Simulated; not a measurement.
## Sr2CuO3 under changes of volume

One of the cells (14.415 Å³/atom); the others are scaled copies at fixed shape and fractional positions:

```
Sr Cu O
1.0
    -1.74250    1.95600    6.34400
     1.74250   -1.95600    6.34400
     1.74250    1.95600   -6.34400
Sr Cu O
2 1 3
Direct
  0.85240 0.35240 0.50000
  0.14760 0.64760 0.50000
  0.50000 0.00000 0.50000
  0.00000 0.00000 0.00000
  0.65400 0.15400 0.50000
  0.34600 0.84600 0.50000
```

| Item | Value |
| --- | --- |
| Program | unnamed code |
| Functional | PBE |
| Potentials or basis | built-in PAW earlier set |
| Cutoff | 1050 eV |
| Density cutoff | 4200 eV |
| k mesh | 10 × 10 × 10 |
| Occupations | fermi-dirac, width 0.05 eV |
| Spin | no spin polarisation |

| volume (Å³/atom) | energy over the lowest point (meV/atom) | pressure (GPa) | largest force (eV/Å) |
| --- | --- | --- | --- |
| 13.550 | 41.35 | 11.3 | 0.423 |
| 13.838 | 23.75 | 8.3 | 0.330 |
| 14.127 | 11.33 | 5.6 | 0.244 |
| 14.415 | 3.58 | 3.1 | 0.166 |
| 14.703 | 0.00 | 0.9 | 0.142 |
| 14.992 | 0.18 | -1.1 | 0.167 |
| 15.280 | ? | ? | ? |

What does the run at 15.280 Å³/atom give?

Energy over the lowest point 3.73 meV/atom; pressure -2.8 GPa; largest force 0.190 eV/Å.

Worked out: A Birch-Murnaghan fit of order 3 (a polynomial in V^(-2/3)) to the other rows has its minimum at 14.83 Å³/atom with B0 = V·E''(V) = 102 GPa and B' = 4.6 at fixed shape and positions, which overstates the stiffness. It gives 3.71 meV/atom at 15.280 Å³/atom, against the run's 3.73, and -dE/dV = -2.8 GPa, against -2.8.

Energies are extrapolated to zero smearing.

Caveats: an odd number of electrons without spin polarisation forces a metal; a magnetic or distorted state may lie lower; the run has no spin polarisation.

Time and hardware: 7 timed runs behind this (PBE single point; inputs of 6 atoms) took 56 to 90 s of wall time each (median 62 s), on 2 threads of Arm Neoverse V2. Launch command: `dft run input.yaml --threads 2 --pin off --max-ram 5120MiB --backend cpu --events-out ev --progress --plain --runs-dir out`. The hosts were shared, and the program was a development build.
